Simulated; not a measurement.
## GaP with Sn replacing Ga: Gradients around a point defect

Defect: Sn replacing Ga, cell charge +1, 54 atoms; a supercell of GaP (zinc blende type, F-43m) built from a structure deposited in the COD, with the ions relaxed around the defect (PBE).

Space group F-43m (No. 216); a = 16.3515 Å.

```
site  Wyckoff  site symmetry       x       y       z
  Sn       4a           -43m  0.0000  0.0000  0.0000
 Ga2      48h            ..m  0.1684  0.0016  0.1684
 Ga5      16e            .3m  0.3337  0.8337  0.1663
 Ga9      16e            .3m  0.6668  0.6668  0.3332
Ga15      24f           2.mm  0.5000  0.6662  0.5000
 P28      16e            .3m  0.0880  0.9120  0.0880
 P29      24g           2.mm  0.2500  0.9161  0.2500
 P33      48h            ..m  0.5833  0.7495  0.4167
 P41      16e            .3m  0.4167  0.5833  0.4167
 P54       4c           -43m  0.7500  0.2500  0.7500
```

One atom of each set is listed; the run and its k-mesh use a cell of 54 atoms with edges of 11.56, 11.56, 11.56 Å.

Computed with an electronic-structure code: DFT, PBE, plane waves and PAW (field gradients read without the response of the frozen cores, which leaves them typically 4 to 6 % off), scalar-relativistic, 420 eV cutoff, Γ-centred 3×3×3 k-points, Fermi–Dirac smearing 0.01 eV, cell charge +1.

Conventions: |V_zz| ≥ |V_yy| ≥ |V_xx|, η = (V_xx − V_yy)/V_zz, C_Q = eQV_zz/h.

Moments used: Q(69Ga) = 171.0 mb. A dash for C_Q marks nuclei without such a moment.

Q: List the sites by distance from the defect with their parameters.

A: The run is not spin-polarised.

```
site  atoms alike  distance (Å)  V_zz (10²¹ V/m²)     η  C_Q (MHz)
  Sn            1          0.00              0.00     –          –
 P28            4          2.49              3.85  0.00          –
 Ga2           12          3.89              1.83  0.15       7.58
 P33           12          4.53             -0.25  0.86          –
Ga15            6          5.46             -0.30  0.81      -1.24
 P29            6          5.94              0.15  0.61          –
 Ga9            4          6.68             -0.24  0.00     -0.983
 Ga5            4          6.68             -0.44  0.00      -1.84
 P54            1          7.08              0.00     –          –
 P41            4          7.08             0.032  0.00          –
```

In the pure host every site is cubic and has no gradient, so all of these come from the defect and its images; values under about 0.05 can also be noise of the relaxation.

The impurity has 4 P at 2.49 Å.

The defect repeats with the cell of 54 atoms, so it feels its images. P29, Ga9, Ga5, P54 and P41 lie about as near to a second image as to the first, so V_zz and η there (zeros too) aren't those beside a lone defect. The relaxation keeps the site symmetry -43m of the start, so the impurity can't leave its site; a start off the site could end lower. A uniform background compensates the cell's charge. Without spin–orbit coupling (the program notes it for Sn) the gradients can shift by some per cent, and by up to a factor of two, as the program warns. Where η is near 1 the sign of V_zz means little.

Cost: the run behind this (54 atoms in its input) needed 99 s of wall time on 4 threads of Intel Xeon 6975P-C (Granite Rapids), with a peak memory of 6.4 GiB. Launch command: `dft run input.yaml --threads 4 --pin off --max-ram 8192MiB --backend cpu --events-out ev --progress --plain --runs-dir out`. The machine was shared, and the program was a development build.
